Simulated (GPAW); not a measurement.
# Cu3Pd (Pm-3m) in GPAW: equation of state with LDA

Aim: the equation of state of Cu3Pd with LDA.

Program: GPAW 26.7.0. These are calculated values, not measurements. Logs are shortened: lines on timing, memory, paths and dates and some standing lists are left out, and cuts for length are marked. The log counts tension as positive stress, the text compression.

## Step 1: The crystal as given

Symmetry: Pm-3m, No. 221, cubic system. Conventional cell: a = 3.690 Å, b = 3.690 Å, c = 3.690 Å, α = 90.00°, β = 90.00°, γ = 90.00°. Pd (site symmetry m-3m) is surrounded by 12 Cu at 2.61 Å. Around Cu (site symmetry 4/mmm) lie 4 Pd at 2.61 Å and 8 Cu at 2.61 Å.

## Step 2: Equation of state, LDA

Input file run.py:

```python
from ase import Atoms
from ase.eos import EquationOfState
from ase.io import Trajectory
from ase.units import GPa
from gpaw import GPAW, PW

atoms = Atoms(['Pd', 'Cu', 'Cu', 'Cu'],
              cell=[[3.69, 0.0, 0.0],
                    [0.0, 3.69, 0.0],
                    [0.0, 0.0, 3.69]],
              scaled_positions=[[0.0, 0.0, 0.0],
                                [0.5, 0.5, 0.0],
                                [0.5, 0.0, 0.5],
                                [0.0, 0.5, 0.5]],
              pbc=True)

traj = Trajectory('eos.traj', 'w')
volumes, energies = [], []
for x in [0.94, 0.96, 0.98, 1.0, 1.02, 1.04, 1.06]:
    a = atoms.copy()
    a.set_cell(atoms.cell * x**(1 / 3), scale_atoms=True)
    calc = GPAW(mode=PW(600),
                xc='LDA',
                kpts={'size': (7, 7, 7), 'gamma': True},
                occupations={'name': 'fermi-dirac', 'width': 0.05},
                nbands=45,
                convergence={'density': 1e-05, 'energy': 1e-05},
                maxiter=150,
                txt=f'eos-{x:.2f}.txt')
    a.calc = calc
    energies.append(a.get_potential_energy(force_consistent=True))
    volumes.append(a.get_volume())
    p = -a.get_stress()[:3].mean() / GPa
    calc.write(f'eos-{x:.2f}.gpw')
    traj.write(a)
    print(f'{x:.2f} {volumes[-1]:10.4f} A^3 {energies[-1]:14.6f} eV {p:9.3f} GPa', flush=True)

v0, e0, B = EquationOfState(volumes, energies, eos='birchmurnaghan').fit()
print(f'V0 = {v0:.4f} A^3, E0 = {e0:.6f} eV, B0 = {B / GPa:.2f} GPa')
```

Potentials or basis: the program's PAW data sets (release 1.2.1) made for this functional, pw.

Command:

```bash
$ OMP_NUM_THREADS=1 python run.py
```

What it wrote:

```text
__  _  _
 | _ |_)|_||  |
 |__||  | ||/\| - 26.7.0

Input parameters:
  mode=PW(ecut=600.0),
  convergence={'density': 1e-05, 'energy': 1e-05},
  kpts=MonkhorstPack(size=(7, 7, 7), gamma=True),
  maxiter=150,
  nbands=45,
  occupations=Occupations(name='fermi-dirac', width=0.05),
  xc=XC(name='LDA')

Diagonalizing LCAO Hamiltonian
Converting LCAO to pw mode
   .--------.
  /|        |
 * |        |
 |Cu        |
 | .--Cu----.
 |/    Cu  /
 Pd-------*

Atoms  # Å, Bohr magnetons
|   | symbol |        x |        y |        z |    initial magnetic moments |
|---|--------|----------|----------|----------|-----------------------------|
| 0 |     Pd | 0.000000 | 0.000000 | 0.000000 | ( 0.0000,  0.0000,  0.0000) |
| 1 |     Cu | 1.807336 | 1.807336 | 0.000000 | ( 0.0000,  0.0000,  0.0000) |
| 2 |     Cu | 1.807336 | 0.000000 | 1.807336 | ( 0.0000,  0.0000,  0.0000) |
| 3 |     Cu | 0.000000 | 1.807336 | 1.807336 | ( 0.0000,  0.0000,  0.0000) |

Unit cell  # Å
| periodic |        x |        y |        z |  lengths |    angles |
|----------|----------|----------|----------|----------|-----------|
|      yes | 3.614673 | 0.000000 | 0.000000 | 3.614673 | 90.000000 |
|      yes | 0.000000 | 3.614673 | 0.000000 | 3.614673 | 90.000000 |
|      yes | 0.000000 | 0.000000 | 3.614673 | 3.614673 | 90.000000 |

Number of symmetries: 48
Symmetry operations  # r_c * U_cc + t_c -> r_c
|    | kind |            matrix            |
|----|------|------------------------------|
|  0 |  E   |  1, 0, 0,  0, 1, 0,  0, 0, 1 |
|  1 |  σ   |  1, 0, 0,  0, 1, 0,  0, 0,-1 |
|  2 |  σ   |  1, 0, 0,  0, 0, 1,  0, 1, 0 |
|  3 |  C4  |  1, 0, 0,  0, 0, 1,  0,-1, 0 |
|  4 |  C4  |  1, 0, 0,  0, 0,-1,  0, 1, 0 |
|  5 |  σ   |  1, 0, 0,  0, 0,-1,  0,-1, 0 |
|  6 |  σ   |  1, 0, 0,  0,-1, 0,  0, 0, 1 |
|  7 |  C2  |  1, 0, 0,  0,-1, 0,  0, 0,-1 |
|  8 |  σ   |  0, 1, 0,  1, 0, 0,  0, 0, 1 |
|  9 |  C2  |  0, 1, 0,  1, 0, 0,  0, 0,-1 |
| 10 |  C3  |  0, 1, 0,  0, 0, 1,  1, 0, 0 |
| 11 |  S6  |  0, 1, 0,  0, 0, 1, -1, 0, 0 |
| 12 |  S6  |  0, 1, 0,  0, 0,-1,  1, 0, 0 |
| 13 |  C3  |  0, 1, 0,  0, 0,-1, -1, 0, 0 |
| 14 |  C4  |  0, 1, 0, -1, 0, 0,  0, 0, 1 |
| 15 |  S4  |  0, 1, 0, -1, 0, 0,  0, 0,-1 |
| 16 |  C3  |  0, 0, 1,  1, 0, 0,  0, 1, 0 |
| 17 |  S6  |  0, 0, 1,  1, 0, 0,  0,-1, 0 |
| 18 |  σ   |  0, 0, 1,  0, 1, 0,  1, 0, 0 |
| 19 |  C4  |  0, 0, 1,  0, 1, 0, -1, 0, 0 |
| 20 |  C2  |  0, 0, 1,  0,-1, 0,  1, 0, 0 |
| 21 |  S4  |  0, 0, 1,  0,-1, 0, -1, 0, 0 |
| 22 |  S6  |  0, 0, 1, -1, 0, 0,  0, 1, 0 |
| 23 |  C3  |  0, 0, 1, -1, 0, 0,  0,-1, 0 |
| 24 |  S6  |  0, 0,-1,  1, 0, 0,  0, 1, 0 |
| 25 |  C3  |  0, 0,-1,  1, 0, 0,  0,-1, 0 |
| 26 |  C4  |  0, 0,-1,  0, 1, 0,  1, 0, 0 |
| 27 |  σ   |  0, 0,-1,  0, 1, 0, -1, 0, 0 |
| 28 |  S4  |  0, 0,-1,  0,-1, 0,  1, 0, 0 |
| 29 |  C2  |  0, 0,-1,  0,-1, 0, -1, 0, 0 |
| 30 |  C3  |  0, 0,-1, -1, 0, 0,  0, 1, 0 |
| 31 |  S6  |  0, 0,-1, -1, 0, 0,  0,-1, 0 |
| 32 |  C4  |  0,-1, 0,  1, 0, 0,  0, 0, 1 |
| 33 |  S4  |  0,-1, 0,  1, 0, 0,  0, 0,-1 |
| 34 |  S6  |  0,-1, 0,  0, 0, 1,  1, 0, 0 |
| 35 |  C3  |  0,-1, 0,  0, 0, 1, -1, 0, 0 |
| 36 |  C3  |  0,-1, 0,  0, 0,-1,  1, 0, 0 |
| 37 |  S6  |  0,-1, 0,  0, 0,-1, -1, 0, 0 |
| 38 |  σ   |  0,-1, 0, -1, 0, 0,  0, 0, 1 |
| 39 |  C2  |  0,-1, 0, -1, 0, 0,  0, 0,-1 |
| 40 |  σ   | -1, 0, 0,  0, 1, 0,  0, 0, 1 |
| 41 |  C2  | -1, 0, 0,  0, 1, 0,  0, 0,-1 |
| 42 |  C2  | -1, 0, 0,  0, 0, 1,  0, 1, 0 |
| 43 |  S4  | -1, 0, 0,  0, 0, 1,  0,-1, 0 |
| 44 |  S4  | -1, 0, 0,  0, 0,-1,  0, 1, 0 |
| 45 |  C2  | -1, 0, 0,  0, 0,-1,  0,-1, 0 |
| 46 |  C2  | -1, 0, 0,  0,-1, 0,  0, 0, 1 |
| 47 |  i   | -1, 0, 0,  0,-1, 0,  0, 0,-1 |

BZ-sampling:
  Number of BZ points: 343
  Number of IBZ points: 20

  Monkhorst-Pack size: [7, 7, 7]
  Monkhorst-Pack shift: [0, 0, 0]

K-points  # in reciprocal-cell coordinates
|     |                                coordinates |     weight |
|-----|--------------------------------------------|------------|
|   0 | (  0.00000000,   0.00000000,   0.00000000) | 0.00291545 |
|   1 | (  0.14285714,   0.00000000,   0.00000000) | 0.01749271 |
|   2 | (  0.14285714,   0.14285714,   0.00000000) | 0.03498542 |
|   3 | (  0.14285714,   0.14285714,   0.14285714) | 0.02332362 |
|   4 | (  0.28571429,   0.00000000,   0.00000000) | 0.01749271 |
|   5 | (  0.28571429,   0.14285714,   0.00000000) | 0.06997085 |
|   6 | (  0.28571429,   0.14285714,   0.14285714) | 0.06997085 |
|   7 | (  0.28571429,   0.28571429,   0.00000000) | 0.03498542 |
|   8 | (  0.28571429,   0.28571429,   0.14285714) | 0.06997085 |
|   9 | (  0.28571429,   0.28571429,   0.28571429) | 0.02332362 |
| ... |                                            |            |
|  19 | (  0.42857143,   0.42857143,   0.42857143) | 0.02332362 |

Plane wave coefficients: 1592
Cutoff: 600.0 eV

Spin-components: 1 (collinear spins)
Bands:           45
Projectors:      24
Spin-degeneracy: 2
Datatype:        complex128

Parallelization:
  kpt:    1
  domain: 1
  band:   1

Density:
  Valence electrons: 49.0
  Components: 1
  Grid points: [21 21 21]
  Charge: 0.0  # |e|

Potential:
  Grid points: [21 21 21]

species:
  Pd:
    name:    Palladium
    Z:       46.0
    valence: 16
    core:    30
    charge:  0.0  # [|e|]
    compensation charges:
      type: gauss
      rc: 0.38  # [Å]
      lmax: 2
    cutoffs:
      filter: 2.38  # [Å]
      core: 2.28  # [Å]
    projectors
    | kind |    occ | energy [eV] | rcut [Å] |
    |------|--------|-------------|----------|
    |   5s |  0.000 |      -3.604 |    1.228 |
    |   4p |  6.000 |     -51.371 |    1.360 |
    |   5p |  0.000 |      -0.356 |    1.360 |
    |   4d | 10.000 |      -4.308 |    1.228 |
    |    s |        |      23.607 |    1.228 |
    |    d |        |      22.904 |    1.228 |

    Using partial waves for Pd as LCAO basis

  Cu:
    name:    Copper
    Z:       29.0
    valence: 11
    core:    18
    charge:  0.0  # [|e|]
    compensation charges:
      type: gauss
      rc: 0.33  # [Å]
      lmax: 2
    cutoffs:
      filter: 2.06  # [Å]
      core: 2.43  # [Å]
    projectors
    | kind |    occ | energy [eV] | rcut [Å] |
    |------|--------|-------------|----------|
    |   4s |  1.000 |      -4.857 |    1.164 |
    |   4p |  0.000 |      -0.783 |    1.164 |
    |   3d | 10.000 |      -5.324 |    1.058 |
    |    s |        |      22.354 |    1.164 |
    |    p |        |      26.429 |    1.164 |
    |    d |        |      21.887 |    1.058 |

    Using partial waves for Cu as LCAO basis

Reference energy: -271951.369240  # eV

eigensolver:
  PPCG
  Converge bands: occupied
  niter=2

density mixing:
  MSR1-Mixer
  Pratt-step length: 0.05
  Maximum mixing coefficient: 0.75
  Old densities: 10
  SVD Regularization: 0.005
  Good broyden scale: 1.0
  Trust region scale: 1.0
  Backstep threshold: 4.0
  History deletion threshold: 6.0
  Fourier metric: weight=20.0, sigma=0.015

occupation numbers:
  Fermi-Dirac:
    width: 0.0500  # eV

poisson solver:
  ecut: 4800.0  # eV

xc functional:
  name: None

convergence criteria:
- Maximum integral of absolute [dens]ity change: 1e-05 electrons / valence electron
- Maximum [total energy] change in last 3 cyles: 1e-05 eV / valence electron
- Maximum integral of absolute [eigenst]ate change: 4e-08 eV^2 / valence electron
maximum number of iterations: 150

SCF iterations
|iter     | |      energy | eigst |  dens |
|---------|-|-------------|-------|-------|
|iter:   1| |  -23.820843 | +0.40 |       |
|iter:   2| |  -22.666640 | -1.67 | -0.93 |
|iter:   3| |  -23.930828 | -0.65 | -0.98 |
|iter:   4| |  -19.921323 | -1.36 | -1.11 |
|iter:   5| |  -19.649791 | -2.21 | -1.62 |
|iter:   6| |  -19.610981 | -3.60 | -2.09 |
|iter:   7| |  -19.599751 | -4.08 | -2.39 |
|iter:   8| |  -19.599267 | -5.07 | -2.94 |
|iter:   9| |  -19.599266c| -6.02 | -3.71 |
|iter:  10| |  -19.599264c| -7.33 | -4.31 |
|iter:  11| |  -19.599267c| -7.70c| -4.46 |
|iter:  12| |  -19.599267c| -8.28c| -5.49c|

Converged in 12 steps
Energy contributions relative to reference atoms: (reference = -271951.369240)

Energy contributions:
  Kinetic:         -27.394652
  Coulomb:          17.306656
  Zero:             -0.161987
  External:          0.000000
  Xc:               -9.343348
  Entropy:          -0.011871
  Spinorbit:         0.000000
  ----------------------------
  Free energy:     -19.605202
  Extrapolated:    -19.599267

dipole moment: (-18.746827, -18.746827, -18.746827)  # |e|*Ang

Fermi level: 8.800
Eigenvalues  # (at kpt = [0.000, 0.000, 0.000])
| band index |      eig [eV] | occ [0-2] |
|------------|---------------|-----------|
|          0 |       -41.183 |     2.000 |
|        ... |               |           |
|         16 |         7.509 |     2.000 |
|         17 |         7.509 |     2.000 |
|         18 |         7.509 |     2.000 |
|         19 |         7.929 |     2.000 |
|         20 |         7.929 |     2.000 |
|         21 |         8.406 |     1.999 |
|         22 |         8.406 |     1.999 |
|         23 |         8.406 |     1.999 |
|         24 |        10.820 |     0.000 |
|         25 |        10.820 |     0.000 |
|         26 |        10.820 |     0.000 |
|         27 |        17.514 |     0.000 |
|         28 |        17.627 |     0.000 |
|         29 |        17.627 |     0.000 |
|         30 |        21.261 |     0.000 |
|         31 |        21.261 |     0.000 |
|        ... |               |           |
|         44 |        34.853 |     0.000 |

No gap
No difference between direct/indirect transitions

Stress tensor  # eV/Ang^3
|         x |         y |         z |
|-----------|-----------|-----------|
| -0.004856 | -0.000000 |  0.000000 |
| -0.000000 | -0.004856 |  0.000000 |
|  0.000000 |  0.000000 | -0.004856 |

# Writing to eos-0.94.gpw (mode='')
```

Wall time 3.6 min (1 thread of Arm Neoverse V2, shared host); peak memory 0.34 GiB.

Results:

| Quantity | Value |
| --- | --- |
| Equilibrium volume | 11.87 Å³/atom |
| Bulk modulus | 195 GPa |
| Pressure derivative of the bulk modulus | 5.2 |

Energy against volume, from the lowest point:
| volume (Å³/atom) | energy (meV/atom) |
| --- | --- |
| 11.807 | 0.00 |
| 12.058 | 1.64 |
| 12.310 | 9.15 |
| 12.561 | 21.82 |
| 12.812 | 39.02 |
| 13.063 | 60.16 |
| 13.315 | 84.77 |

Caveat: with these Cu and Au data sets, volumes or pressures lay over 1.5 % or 2 GPa off other programs in two to four cells of ten. Zero-point motion and thermal expansion aren't in these numbers.
